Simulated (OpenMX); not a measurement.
# Ta (Im-3m) in OpenMX: a series of runs

Runs on Ta. Level: LDA. Tasks: band structure, single point, equation of state.

Program: OpenMX 3.8.5. These are calculated values, not measurements. Logs are shortened: lines on timing, memory, paths and dates and some standing lists are left out, and cuts for length are marked.

**Experimental background.**

From “Refinement of the equation of state of tantalum”, 2004, arxiv:cond-mat/0403080, for a bulk crystal of Ta: bulk modulus 194 GPa.

The runs below are set against these values where they give the same quantity.

### Step 1. The crystal as given

Symmetry: Im-3m, No. 229, cubic system. Conventional cell: a = 3.303 Å, b = 3.303 Å, c = 3.303 Å, α = 90.00°, β = 90.00°, γ = 90.00°. Around Ta (site symmetry m-3m) lie 8 Ta at 2.86 Å.

### Step 2. Band structure, LDA

Ta.dat reads:

```
System.CurrrentDirectory             ./
System.Name                          Ta
DATA.PATH                            ./DFT_DATA13
level.of.stdout                      1
level.of.fileout                     0
Species.Number                       1
<Definition.of.Atomic.Species
  Ta  Ta7.0-s3p2d2f1         Ta_CA13
Definition.of.Atomic.Species>

Atoms.Number                         1
Atoms.SpeciesAndCoordinates.Unit     FRAC
<Atoms.SpeciesAndCoordinates
    1  Ta    0.0000000000    0.0000000000    0.0000000000   6.500  6.500
Atoms.SpeciesAndCoordinates>

Atoms.UnitVectors.Unit               Ang
<Atoms.UnitVectors
    -1.6512800000    1.6512800000    1.6512800000
     1.6512800000   -1.6512800000    1.6512800000
     1.6512800000    1.6512800000   -1.6512800000
Atoms.UnitVectors>

scf.XcType                           LDA
scf.SpinPolarization                 off
scf.ElectronicTemperature            580.226
scf.energycutoff                     400.0
scf.maxIter                          100
scf.EigenvalueSolver                 band
scf.Kgrid                            11 11 11
scf.Mixing.Type                      rmm-diisk
scf.Init.Mixing.Weight               0.05
scf.Min.Mixing.Weight                0.001
scf.Max.Mixing.Weight                0.3
scf.Mixing.History                   25
scf.Mixing.StartPulay                8
scf.criterion                        1.0e-8
scf.stress.tensor                    on
MD.Type                              nomd
Band.dispersion                      on
Band.Nkpath                          6
<Band.kpath
   17   0.000000  0.000000  0.000000    0.500000 -0.500000  0.500000  G H
   12   0.500000 -0.500000  0.500000    0.000000  0.000000  0.500000  H N
   12   0.000000  0.000000  0.500000    0.000000  0.000000  0.000000  N G
   15   0.000000  0.000000  0.000000    0.250000  0.250000  0.250000  G P
   15   0.250000  0.250000  0.250000    0.500000 -0.500000  0.500000  P H
    9   0.250000  0.250000  0.250000    0.000000  0.000000  0.500000  P N
Band.kpath>
```

Potentials or basis: OpenMX 2013 LDA set, Ta7.0-s3p2d2f1, grid cutoff 400 Ry.

On the command line:

```bash
$ openmx Ta.dat -nt 1 > Ta.std
```

Ta.out:

```text
Required cutoff energy (Ryd) for 3D-grids = 400.0000
      Used cutoff energy (Ryd) for 3D-grids = 397.3257, 397.3257, 397.3257
  Num. of grids of a-, b-, and c-axes = 28, 28, 28

  Num.Grid1.    28
  Num.Grid2.    28
  Num.Grid3.    28

  Cell_Volume =    121.539840243511 (Bohr^3)
  GridVol     =      0.005536618087 (Bohr^3)
  Cell vectors (bohr) of the grid cell (gtv)
    gtv_a = -0.111445240372,  0.111445240372,  0.111445240372
    gtv_b =  0.111445240372, -0.111445240372,  0.111445240372
    gtv_c =  0.111445240372,  0.111445240372, -0.111445240372
    |gtv_a| =  0.193028818586
    |gtv_b| =  0.193028818586
    |gtv_c| =  0.193028818586

***********************************************************

***********************************************************
                  SCF history at MD= 1
***********************************************************

   SCF=   1  NormRD=  1.000000000000  Uele= -15.870948201960
   SCF=   2  NormRD=  0.379843540139  Uele= -15.886873683318
   SCF=   3  NormRD=  0.354622007051  Uele= -15.903060802810
   SCF=   4  NormRD=  0.235058175981  Uele= -15.979376718602
   SCF=   5  NormRD=  0.158022353441  Uele= -16.023836561665
   SCF=   6  NormRD=  0.107448885313  Uele= -16.049751773785
   SCF=   7  NormRD=  0.073688468137  Uele= -16.064880838034
   SCF=   8  NormRD=  0.050847697796  Uele= -16.073731796456
   SCF=   9  NormRD=  0.001813086659  Uele= -16.087124648075
   SCF=  10  NormRD=  0.000147900448  Uele= -16.086476569729
   SCF=  11  NormRD=  0.000003109203  Uele= -16.086473377289
   SCF=  12  NormRD=  0.000000242133  Uele= -16.086472567447
   SCF=  13  NormRD=  0.000000047353  Uele= -16.086472681481
   SCF=  14  NormRD=  0.000000000582  Uele= -16.086472709353
   SCF=  15  NormRD=  0.000000000177  Uele= -16.086472709573

***********************************************************
        Total energy (Hartree) at MD = 1
***********************************************************

  Uele.        -16.086472709573

  Ukin.         17.958899514149
  UH0.        -959.362653118936
  UH1.           0.004145249984
  Una.         -26.280512007984
  Unl.           2.932995864069
  Uxc0.         -9.390355151896
  Uxc1.         -9.390355151896
  Ucore.       914.728871845809
  Uhub.          0.000000000000
  Ucs.           0.000000000000
  Uzs.           0.000000000000
  Uzo.           0.000000000000
  Uef.           0.000000000000
  UvdW           0.000000000000
  Utot.        -68.798962956701

  Note:
[... 19 lines left out ...]
  (see also PRB 72, 045121(2005) for the energy contributions)

  Chemical potential (Hartree)      -0.252767326443

***********************************************************
           Eigenvalues (Hartree) of SCF KS-eq.
***********************************************************

   Chemical Potential (Hatree) =  -0.25276732644274
   Number of States            =  12.99999999999991
   Eigenvalues
              Up-spin           Down-spin

   kloop=0
   k1=  -0.45454 k2=  -0.45455 k3=  -0.45454

    1   -2.70034299710963  -2.70034299710963
    2   -1.51743591484980  -1.51743591484980
    3   -1.51743581026149  -1.51743581026149
    4   -1.51284971258593  -1.51284971258593
    5   -0.37743190863743  -0.37743190863743
    6   -0.37743181123669  -0.37743181123669
    7   -0.11810530359509  -0.11810530359509
    8   -0.03596495313461  -0.03596495313461
    9   -0.03596282660483  -0.03596282660483
   10    0.10299526125165   0.10299526125165
   11    0.10299794986809   0.10299794986809
   12    0.11338272289343   0.11338272289343
   13    0.56412056485413   0.56412056485413
   [... 13 higher levels ...]

   kloop=1
   k1=  -0.45454 k2=  -0.45455 k3=  -0.36363

    1   -2.70131707483464  -2.70131707483464
    2   -1.51977047269802  -1.51977047269802
    3   -1.51461776142521  -1.51461776142521
    4   -1.50619787221348  -1.50619787221348
    5   -0.35942271100037  -0.35942271100037
    6   -0.35045858042301  -0.35045858042301
    7   -0.20324868724900  -0.20324868724900
    8   -0.11004724189198  -0.11004724189198
    9   -0.02903118805856  -0.02903118805856
   10    0.09717074666986   0.09717074666986
   11    0.12557710663294   0.12557710663294
   12    0.19262084497262   0.19262084497262
   13    0.50290107345661   0.50290107345661
   [... 13 higher levels ...]

   [... 663 further k-points ...]

   kloop=665
   k1=   0.00000 k2=  -0.00000 k3=   0.00000

    1   -2.70736763186617  -2.70736763186617
    2   -1.48796783152430  -1.48796783152430
    3   -1.48796782548498  -1.48796782548498
    4   -1.48796780606757  -1.48796780606757
    5   -0.53865609798888  -0.53865609798888
    6   -0.22453352333333  -0.22453352333333
    7   -0.22453351073808  -0.22453351073808
    8   -0.22453345581230  -0.22453345581230
    9   -0.10216258293220  -0.10216258293220
   10   -0.10216256942722  -0.10216256942722
   11    0.26189091003991   0.26189091003991
   12    0.26189095093582   0.26189095093582
   13    0.26189095463110   0.26189095463110
   [... 13 higher levels ...]

***********************************************************
                   Mulliken populations
***********************************************************

  Total spin moment (muB)   0.000000000

                    Up spin      Down spin     Sum           Diff
      1   Ta      6.500000000  6.500000000  13.000000000   0.000000000

 Sum of MulP: up   =     6.50000 down          =     6.50000
              total=    13.00000 ideal(neutral)=    13.00000

  Decomposed Mulliken populations

    1   Ta          Up spin      Down spin     Sum           Diff
            multiple
  s           0    1.003044886  1.003044886   2.006089772   0.000000000
   sum over m      1.003044886  1.003044886   2.006089772   0.000000000
  s           1    0.381165545  0.381165545   0.762331090   0.000000000
   sum over m      0.381165545  0.381165545   0.762331090   0.000000000
  s           2   -0.008877030 -0.008877030  -0.017754060   0.000000000
   sum over m     -0.008877030 -0.008877030  -0.017754060   0.000000000
   sum over m+mul  1.375333401  1.375333401   2.750666803   0.000000000
  px          0    0.995020454  0.995020454   1.990040908   0.000000000
  py          0    0.995020454  0.995020454   1.990040907   0.000000000
  pz          0    0.995020454  0.995020454   1.990040909   0.000000000
   sum over m      2.985061362  2.985061362   5.970122724   0.000000000
  px          1    0.106304719  0.106304719   0.212609438   0.000000000
  py          1    0.106304676  0.106304676   0.212609352   0.000000000
  pz          1    0.106304685  0.106304685   0.212609371   0.000000000
   sum over m      0.318914080  0.318914080   0.637828161   0.000000000
   sum over m+mul  3.303975442  3.303975442   6.607950885   0.000000000
  d3z^2-r^2   0    0.320080594  0.320080594   0.640161188   0.000000000
  dx^2-y^2    0    0.320080557  0.320080557   0.640161113   0.000000000
  dxy         0    0.378424033  0.378424033   0.756848066   0.000000000
  dxz         0    0.378423940  0.378423940   0.756847880   0.000000000
  dyz         0    0.378423975  0.378423975   0.756847951   0.000000000
   sum over m      1.775433099  1.775433099   3.550866198   0.000000000
  d3z^2-r^2   1   -0.020137212 -0.020137212  -0.040274423   0.000000000
  dx^2-y^2    1   -0.020137310 -0.020137310  -0.040274620   0.000000000
  dxy         1   -0.014197524 -0.014197524  -0.028395047   0.000000000
  dxz         1   -0.014197540 -0.014197540  -0.028395080   0.000000000
  dyz         1   -0.014197544 -0.014197544  -0.028395087   0.000000000
   sum over m     -0.082867129 -0.082867129  -0.165734258   0.000000000
   sum over m+mul  1.692565970  1.692565970   3.385131940   0.000000000
  f5z^2-3r^2  0    0.010688947  0.010688947   0.021377894   0.000000000
  f5xz^2-xr^2 0    0.022280362  0.022280362   0.044560725   0.000000000
  f5yz^2-yr^2 0    0.022280370  0.022280370   0.044560739   0.000000000
  fzx^2-zy^2  0    0.029235214  0.029235214   0.058470427   0.000000000
  fxyz        0    0.008352717  0.008352717   0.016705433   0.000000000
  fx^3-3*xy^2 0    0.017643786  0.017643786   0.035287571   0.000000000
  f3yx^2-y^3  0    0.017643791  0.017643791   0.035287582   0.000000000
   sum over m      0.128125186  0.128125186   0.256250372   0.000000000
   sum over m+mul  0.128125186  0.128125186   0.256250372   0.000000000

***********************************************************
       xyz-coordinates (Ang) and forces (Hartree/Bohr)
***********************************************************

<coordinates.forces
  1
    1    Ta     0.00000   0.00000   0.00000  -0.000000000000 -0.000000000000  0.000000000000
coordinates.forces>

***********************************************************
       Fractional coordinates of the final structure
***********************************************************

     1     Ta     0.00000000000000   0.00000000000000   0.00000000000000
```

Wall time 2.8 min (1 thread of Intel Xeon 6975P-C (Granite Rapids), shared host); peak memory 0.55 GiB.

What came out:

| Quantity | Value |
| --- | --- |
| Free energy | -1872.1234 eV |
| Pressure | -10.5 GPa |
| Band gap along the path | none (metal or under the smearing width) |

Levels at the corners of the path, in eV from the Fermi level:
```
point  band 2  band 3  band 4  band 5  band 6  band 7  band 8  band 9  band 10  band 11
    Γ  -33.61  -33.61  -33.61   -7.78    0.77    0.77    0.77    4.10     4.10    14.00
    H  -34.41  -34.41  -34.41   -3.74   -3.74    6.94    6.94    6.94     8.38     8.38
    N  -34.74  -33.98  -33.62   -4.31   -1.50    1.56    3.96    4.98     7.89    11.32
    Γ  -33.61  -33.61  -33.61   -7.78    0.77    0.77    0.77    4.10     4.10    14.00
    P  -34.17  -34.17  -34.17   -1.21   -1.21   -1.21    5.12    5.12     7.02    12.90
  H|P  -34.41  -34.41  -34.41   -3.74   -3.74    6.94    6.94    6.94     8.38     8.38
    N  -34.74  -33.98  -33.62   -4.31   -1.50    1.56    3.96    4.98     7.89    11.32
```

Caveat: spin-orbit coupling is left out, which moves the levels of the heavy elements; the basis of atomic orbitals isn't converged, which shifts pressures, moduli and gaps.

### Step 3. Single point, LDA, 18.01 Å³/atom

Ta.dat: that of step 2 with these lines changed.

```diff
@@ -37,13 +37,2 @@
 scf.criterion                        1.0e-8
-scf.stress.tensor                    on
 MD.Type                              nomd
-Band.dispersion                      on
-Band.Nkpath                          6
-<Band.kpath
-   17   0.000000  0.000000  0.000000    0.500000 -0.500000  0.500000  G H
-   12   0.500000 -0.500000  0.500000    0.000000  0.000000  0.500000  H N
-   12   0.000000  0.000000  0.500000    0.000000  0.000000  0.000000  N G
-   15   0.000000  0.000000  0.000000    0.250000  0.250000  0.250000  G P
-   15   0.250000  0.250000  0.250000    0.500000 -0.500000  0.500000  P H
-    9   0.250000  0.250000  0.250000    0.000000  0.000000  0.500000  P N
-Band.kpath>
```

Potentials or basis: OpenMX 2013 LDA set, Ta7.0-s3p2d2f1, fixed grid of 28 × 28 × 28 points.

On the command line:

```bash
$ openmx Ta.dat -nt 1 > Ta.std
```

It took 2.5 min on 1 thread of Intel Xeon 6975P-C (Granite Rapids), shared host; peak memory 0.53 GiB.

The run converged. Its results:

- Free energy: -1872.1234 eV
- Band gap on the k mesh: none (metal or under the smearing width)

Caveat: the basis of atomic orbitals isn't converged, which shifts pressures, moduli and gaps.

### Step 4. Single point, LDA, 17.65 Å³/atom (volume scaled by 0.98)

Ta.dat: that of step 3 with these lines changed.

```diff
@@ -18,5 +18,5 @@
 <Atoms.UnitVectors
-    -1.6512800000    1.6512800000    1.6512800000
-     1.6512800000   -1.6512800000    1.6512800000
-     1.6512800000    1.6512800000   -1.6512800000
+    -1.6401972500    1.6401972500    1.6401972500
+     1.6401972500   -1.6401972500    1.6401972500
+     1.6401972500    1.6401972500   -1.6401972500
 Atoms.UnitVectors>
@@ -26,3 +26,2 @@
 scf.ElectronicTemperature            580.226
-scf.energycutoff                     400.0
 scf.maxIter                          100
@@ -38 +37,3 @@
 MD.Type                              nomd
+scf.Ngrid                            28 28 28
+scf.energycutoff                     400.0
```

On the command line:

```bash
$ openmx Ta.dat -nt 1 > Ta.std
```

It took 2.4 min on 1 thread of Intel Xeon 6975P-C (Granite Rapids), shared host; peak memory 0.54 GiB.

Results (log left out):

* Free energy: -1872.1430 eV
* Band gap on the k mesh: none (metal or under the smearing width)

Caveat: the basis of atomic orbitals isn't converged, which shifts pressures, moduli and gaps.

### Step 5. Single point, LDA, 18.37 Å³/atom (volume scaled by 1.02)

Ta.dat: that of step 4 with these lines changed.

```diff
@@ -18,5 +18,5 @@
 <Atoms.UnitVectors
-    -1.6401972500    1.6401972500    1.6401972500
-     1.6401972500   -1.6401972500    1.6401972500
-     1.6401972500    1.6401972500   -1.6401972500
+    -1.6622159478    1.6622159478    1.6622159478
+     1.6622159478   -1.6622159478    1.6622159478
+     1.6622159478    1.6622159478   -1.6622159478
 Atoms.UnitVectors>
```

On the command line:

```bash
$ openmx Ta.dat -nt 1 > Ta.std
```

Wall time 98 s (1 thread of Intel Xeon 6975P-C (Granite Rapids), shared host); peak memory 0.51 GiB.

Results (log left out):

* Free energy: -1872.0956 eV
* Band gap on the k mesh: none (metal or under the smearing width)

Caveat: the basis of atomic orbitals isn't converged, which shifts pressures, moduli and gaps.

### Step 6. Single point, LDA, 17.29 Å³/atom (volume scaled by 0.96)

Ta.dat: that of step 5 with these lines changed.

```diff
@@ -18,5 +18,5 @@
 <Atoms.UnitVectors
-    -1.6622159478    1.6622159478    1.6622159478
-     1.6622159478   -1.6622159478    1.6622159478
-     1.6622159478    1.6622159478   -1.6622159478
+    -1.6289626696    1.6289626696    1.6289626696
+     1.6289626696   -1.6289626696    1.6289626696
+     1.6289626696    1.6289626696   -1.6289626696
 Atoms.UnitVectors>
```

Potentials or basis: OpenMX 2013 LDA set, Ta7.0-s3p2d2f1, fixed grid of 28 × 28 × 28 points.

On the command line:

```bash
$ openmx Ta.dat -nt 1 > Ta.std
```

Run time: 2.5 min. Hardware: 1 thread of Intel Xeon 6975P-C (Granite Rapids), shared host; peak memory 0.55 GiB.

Results (log left out):

* Free energy: -1872.1531 eV
* Band gap on the k mesh: none (metal or under the smearing width)

Caveat: the basis of atomic orbitals isn't converged, which shifts pressures, moduli and gaps.

### Step 7. Single point, LDA, 18.73 Å³/atom (volume scaled by 1.04)

Ta.dat: that of step 6 with these lines changed.

```diff
@@ -18,5 +18,5 @@
 <Atoms.UnitVectors
-    -1.6289626696    1.6289626696    1.6289626696
-     1.6289626696   -1.6289626696    1.6289626696
-     1.6289626696    1.6289626696   -1.6289626696
+    -1.6730098603    1.6730098603    1.6730098603
+     1.6730098603   -1.6730098603    1.6730098603
+     1.6730098603    1.6730098603   -1.6730098603
 Atoms.UnitVectors>
```

On the command line:

```bash
$ openmx Ta.dat -nt 1 > Ta.std
```

Wall time 96 s (1 thread of Intel Xeon 6975P-C (Granite Rapids), shared host); peak memory 0.5 GiB.

The run converged. Its results:

```
Free energy            : -1872.0605 eV
Band gap on the k mesh : none (metal or under the smearing width)
```

Caveat: the basis of atomic orbitals isn't converged, which shifts pressures, moduli and gaps.

### Step 8. Single point, LDA, 16.93 Å³/atom (volume scaled by 0.94)

Ta.dat: that of step 7 with these lines changed.

```diff
@@ -18,5 +18,5 @@
 <Atoms.UnitVectors
-    -1.6730098603    1.6730098603    1.6730098603
-     1.6730098603   -1.6730098603    1.6730098603
-     1.6730098603    1.6730098603   -1.6730098603
+    -1.6175709496    1.6175709496    1.6175709496
+     1.6175709496   -1.6175709496    1.6175709496
+     1.6175709496    1.6175709496   -1.6175709496
 Atoms.UnitVectors>
```

On the command line:

```bash
$ openmx Ta.dat -nt 1 > Ta.std
```

Run time: 2.4 min. Hardware: 1 thread of Intel Xeon 6975P-C (Granite Rapids), shared host; peak memory 0.56 GiB.

The run converged. Its results:

- Free energy: -1872.1529 eV
- Band gap on the k mesh: none (metal or under the smearing width)

Caveat: the basis of atomic orbitals isn't converged, which shifts pressures, moduli and gaps.

### Step 9. Single point, LDA, 19.09 Å³/atom (volume scaled by 1.06)

Ta.dat: that of step 8 with these lines changed.

```diff
@@ -18,5 +18,5 @@
 <Atoms.UnitVectors
-    -1.6175709496    1.6175709496    1.6175709496
-     1.6175709496   -1.6175709496    1.6175709496
-     1.6175709496    1.6175709496   -1.6175709496
+    -1.6836662614    1.6836662614    1.6836662614
+     1.6836662614   -1.6836662614    1.6836662614
+     1.6836662614    1.6836662614   -1.6836662614
 Atoms.UnitVectors>
```

Potentials or basis: OpenMX 2013 LDA set, Ta7.0-s3p2d2f1, fixed grid of 28 × 28 × 28 points.

On the command line:

```bash
$ openmx Ta.dat -nt 1 > Ta.std
```

Run time: 88 s. Hardware: 1 thread of Intel Xeon 6975P-C (Granite Rapids), shared host; peak memory 0.5 GiB.

The run converged. Its results:

```
Free energy            : -1872.0187 eV
Band gap on the k mesh : none (metal or under the smearing width)
```

Caveat: the basis of atomic orbitals isn't converged, which shifts pressures, moduli and gaps.

### Step 10. Equation of state, LDA

This step only gathers the single runs of the series.

The run converged. Its results:

```yaml
Equilibrium_volume: 17.12 Å³/atom
Bulk_modulus: 233 GPa
Pressure_derivative_of_the_bulk_modulus: 4.4
```

Energy against volume, from the lowest point:
| volume (Å³/atom) | energy (meV/atom) |
| --- | --- |
| 16.930 | 0.17 |
| 17.290 | 0.00 |
| 17.650 | 10.11 |
| 18.010 | 29.63 |
| 18.371 | 57.48 |
| 18.731 | 92.57 |
| 19.091 | 134.39 |

Caveat: volumes in these bases differ from converged ones by about 1 %, for some elements by several; the basis of atomic orbitals isn't converged, which shifts pressures, moduli and gaps. LDA usually gives volumes a few per cent too small.

### Step 11. The reference run

An earlier run on the cell as given: functional PBE; potentials or basis OpenMX 2013 PBE set, Ta7.0-s3p2d2f1, fixed grid of 28 × 28 × 28 points; k mesh 11 × 11 × 11; occupations fermi-dirac, width 0.05 eV; no spin polarisation.

* Band gap on the k mesh: none (metal or under the smearing width)

### Step 12. How close it comes

Step 10. Against the measured bulk modulus of Ta, 194 GPa (quoted in “Refinement of the equation of state of tantalum”, 2004, arxiv:cond-mat/0403080), the calculated 233 GPa is off by +19.9 %. The fit is for a static lattice scaled at fixed shape and fixed fractional positions.
